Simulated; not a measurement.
## MnN under strain

All numbers below come from an electronic-structure code, DFT PBEsol, scalar-relativistic, plane waves, PAW. (420 eV cutoff, 14×14×10 k-mesh, Gaussian smearing of 0.10 eV, no spin polarisation)

Starting point, cell and atoms relaxed:

```yaml
crystal:
  lattice:
    - [2.10117, 2.10117, 0.00000]
    - [-2.10117, 2.10117, 0.00000]
    - [0.00000, 0.00000, 4.20235]
  atoms:
    - { symbol: Mn, position: [0.00000, 0.00000, 0.00000] }
    - { symbol: Mn, position: [0.50000, 0.50000, 0.50000] }
    - { symbol: N, position: [0.50000, 0.00000, 0.75000] }
    - { symbol: N, position: [0.00000, 0.50000, 0.25000] }
```

Deformation: all cell vectors scaled alike, the atoms relaxed, all within the symmetry that the strain leaves. Energies are extrapolated to zero smearing.

```tsv
strain (%)	ΔE (meV/atom)	a (Å)	b (Å)	c (Å)
-3.0	76.5	2.882	2.882	4.076
-2.0	32.8	2.912	2.912	4.118
-1.0	7.9	2.942	2.942	4.160
+0.0	0.0	2.972	2.972	4.202
+1.0	7.6	3.001	3.001	4.244
+2.0	29.2	3.031	3.031	4.286
+3.0	63.4	3.061	3.061	4.328
```

(1) What stiffness (1/V) d²E/dε² at zero strain does a cubic fit over all points give?

Answers

(1) A cubic fit gives (1/V) d²E/dε² = 2686 GPa at zero strain (nine times the bulk modulus at fixed shape).

Cost: 7 of the runs behind this (PBEsol single point; inputs of 4 atoms) needed 8.4 to 11 s of wall time each (median 9.1 s), on one thread (processor not recorded). The program was a development build.
